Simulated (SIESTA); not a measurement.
BiTe3 under changes of volume

One of the cells (34.122 Å³/atom); the others are scaled copies at fixed shape and fractional positions:

```
CELL_PARAMETERS angstrom
2.17269 1.25441 8.34644
-2.17269 1.25441 8.34644
0.00000 -2.50881 8.34644
ATOMIC_POSITIONS crystal
Bi 0.60743 0.60743 0.60743
Te 0.19482 0.19482 0.19482
Te 0.02272 0.02272 0.02272
Te 0.77652 0.77652 0.77652
```

The cell comes from a database or a generator and needn't be the stable form of this composition.

| Property | Result |
| --- | --- |
| Program | SIESTA 5.4.2 |
| Functional | PBE |
| Potentials or basis | PseudoDojo 0.4 standard (PBE files) |
| Basis | DZP (energy shift 0.003 Ry; two zetas on semicore shells) |
| Grid cutoff | 500 Ry |
| Energy shift | 0.003 Ry |
| k mesh | 7 × 7 × 7 |
| Occupations | fermi-dirac, width 0.05 eV |
| Spin | no spin polarisation |

```csv
volume (Å³/atom),energy over the lowest point (meV/atom),pressure (GPa),largest force (eV/Å)
31.445,33.14,4.4,0.032
32.114,17.59,3.1,0.031
32.783,?,?,?
34.122,0.00,-0.1,0.095
34.791,2.17,-0.9,0.135
35.460,7.71,-1.7,0.158
```

**Question.** What does the run at 32.783 Å³/atom give?

**Answer.** Energy over the lowest point 7.23 meV/atom; pressure 1.9 GPa; largest force 0.073 eV/Å.

Worked out: A Birch-Murnaghan fit of order 3 (a polynomial in V^(-2/3)) to the other rows has its minimum at 34.05 Å³/atom with B0 = V·E''(V) = 46 GPa and B' = 4.6 at fixed shape and positions, which overstates the stiffness. It gives 7.24 meV/atom at 32.783 Å³/atom, against the run's 7.23, and -dE/dV = 1.9 GPa, against 1.9.

Energies are extrapolated to zero smearing.

Caveats: the basis of atomic orbitals isn't converged, which shifts pressures, moduli and gaps.

Cost: 6 timed runs behind this (PBE single point; inputs of 4 atoms) took 3.5 to 4.2 min of wall time each (median 3.8 min), on one thread of Intel Xeon Platinum 8488C (Sapphire Rapids). Launch command of the longest: `siesta < BiTe3.fdf > BiTe3.out 2>&1`. The hosts were shared with other jobs, which can slow a run.
